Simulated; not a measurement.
CH3NH2 on a (111) slab of TaC (Fm-3m (No. 225)), 6 planes, outer planes Ta (top) and C (bottom), 1 a cell of 34.2 Å², relaxed and still whole (its atoms last):

```xyz
31
Lattice="6.2855 0.0000 0.0000 -3.1428 5.4434 0.0000 0.0000 0.0000 25.9379" Properties=species:S:1:pos:R:3 pbc="T T T"
C     0.0000    1.8145    8.0000
C    -1.5714    4.5362    8.0000
C     3.1428    1.8145    8.0000
C     1.5714    4.5362    8.0000
Ta    1.5714    0.9072    9.2830
Ta    0.0000    3.6289    9.2830
Ta    4.7141    0.9072    9.2830
Ta    3.1428    3.6289    9.2830
C     1.5714    2.7217   10.5661
C     3.1428    0.0000   10.5661
C    -1.5714    2.7217   10.5661
C     0.0000    0.0000   10.5661
Ta    3.1451    1.8158   11.8850
Ta    1.5716    4.5336   11.8715
Ta   -0.0027    1.8155   11.8853
Ta   -1.5719    4.5339   11.8841
C     3.1500    3.6230   13.1881
C     4.7134    0.9162   13.1901
C    -0.0088    3.6232   13.1876
C     1.5709    0.9082   13.1861
Ta   -1.5729    2.7267   14.4145
Ta   -0.0093   -0.0054   14.3321
Ta    1.5691    2.7324   14.3332
Ta    3.1495   -0.0061   14.3325
C    -1.6032    3.8342   17.5564
N    -1.5893    2.6219   16.7178
H    -0.7250    4.4445   17.3025
H    -1.5998    3.5926   18.6321
H    -2.4994    4.4192   17.3046
H    -0.7676    2.0428   16.9184
H    -2.4135    2.0381   16.8979
```

Method: DFT PBE+D3(BJ), scalar-relativistic, plane waves, PAW. Plane waves to 420 eV, a k mesh through Γ of 4×4×1 on the computed 31-atom cell and Gaussian smearing (0.10 eV); no spin polarisation. The cell repeats along c with a dipole correction in the vacuum.

It binds with 1.57 eV a molecule against the clean slab and the free molecule (no zero-point or thermal terms); its shortest contact is N–Ta 2.31 Å. Take first-order desorption with no barrier to adsorption, no reaction on the face and an assumed prefactor of 10^13 s⁻¹.

(1) How long does a molecule stay at 400 K?

(2) Where does its peak lie in a desorption experiment heated at 1 K/s?

(3) Is this physisorption or chemisorption?

The molecule may also break up before it leaves, which wasn't tried.

Results:

(1) τ = ν⁻¹·exp(E/k_BT) with k_BT = 0.0345 eV: E/k_BT = 45.5, so τ ≈ 6×10^6 s. It outlasts a purge of seconds.

(2) The peak obeys E/(k_B·T_p²) = (ν/β)·exp(−E/k_BT_p). Solving gives T_p ≈ 556 K (E/k_BT_p = 32.8). An error of 0.1 eV in E moves it by about 35 K, and larger molecules have larger prefactors, which lowers it.

(3) The tightest contact, N–Ta 2.31 Å, is 0.96 times the sum of covalent radii, and deformation and lateral interaction add up to +0.06 eV. This is chemisorption.

Wall-clock times, where recorded: PBE+D3(BJ) cell relaxation (2 atoms), 4.9 s; PBE+D3(BJ) single point (3 runs, 7 to 31 atoms), 4.1 to 46 s each; PBE+D3(BJ) relaxation (4 runs, 7 to 31 atoms), 23 s to 55 min each. They ran on 4 threads of various Arm Neoverse and Intel Xeon processors. Launch command of the longest: `dft run input.yaml --threads 4 --pin off --max-ram 12288MiB --backend cpu --events-out ev --progress --plain --runs-dir out`. Each time covers all that its run computed. The hosts were shared, and the program was a development build.
